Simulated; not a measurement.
Runs of the program on AlCu. Symmetry: Pm-3m, No. 221, cubic system. Conventional cell: a = 2.998 Å, b = 2.998 Å, c = 2.998 Å, α = 90.00°, β = 90.00°, γ = 90.00°. Cu (site symmetry m-3m) has 8 Al at 2.60 Å as nearest neighbours. Around Al (site symmetry m-3m) lie 8 Cu at 2.60 Å. The cell comes from a database or a generator and needn't be the stable form of this composition.

```tsv
task	level	cell	k mesh	cutoff (eV)	smearing	mesh quality	gap on the mesh (eV)	pressure (GPa)	relaxed volume (Å³/atom)
relaxation of cell and atoms	HSE06	relaxed	5 × 5 × 5	420	fermi-dirac 0.05 eV	coarse	none	-	13.84
relaxation of cell and atoms	HSE03	relaxed	5 × 5 × 5	420	fermi-dirac 0.05 eV	coarse	none	-	13.85
single point	PBEsol	as given	9 × 9 × 9	420	gaussian 0.02 eV	not flagged	none	(b)	-
projected density of states	PBEsol	as given	5 × 5 × 5	420	fermi-dirac 0.05 eV	coarse	none	-1.4	-
single point	PBEsol	as given	9 × 9 × 9	420	fermi-dirac 0.05 eV	not flagged	none	(a)	-
single point	B3LYP	as given	5 × 5 × 5	420	fermi-dirac 0.05 eV	coarse	none	-	-
single point	r2SCANh	as given	5 × 5 × 5	500	fermi-dirac 0.05 eV	coarse	none	-	-
```

Alike in all rows: potentials or basis built-in PAW; no spin polarisation.

Question: Fill in the values left out.

Answer: (a) -4.7; (b) -4.6.

Caveats: some runs use coarse meshes; the PAW data sets come from PBE, with cores solved anew for the run's functional, which leaves a small shift of forces and pressure; the plane-wave basis is chosen anew once the cell has moved, so the energies of steps on either side of that aren't comparable (some runs); the density of states is complete only up to the lowest level of the last band computed (some runs); the potentials were made for another functional, which shifts forces and pressure (some runs).

A k mesh can miss the band edges.

A gap of «none» marks a metal or a gap under the smearing width.

Not every run made on this cell is shown here.

Timing: 7 timed runs behind this (inputs of 2 atoms) needed 0.64 to 25 s of wall time each (median 9.3 s), on 1 to 2 threads of various AMD EPYC, Arm Neoverse and Intel Xeon processors, plus one NVIDIA H100 GPU for 4 of the runs. For example: PBEsol single point (2 runs), 0.64 to 1.1 s each on 1 to 2 threads; B3LYP single point, 9.3 s on one NVIDIA H100 GPU, with 2 threads; HSE06 cell relaxation, 22 s on one NVIDIA H100 GPU, with 2 threads; HSE03 cell relaxation, 25 s on one NVIDIA H100 GPU, with 2 threads. Each time covers all that its run computed. The hosts were shared, and the program was a development build.
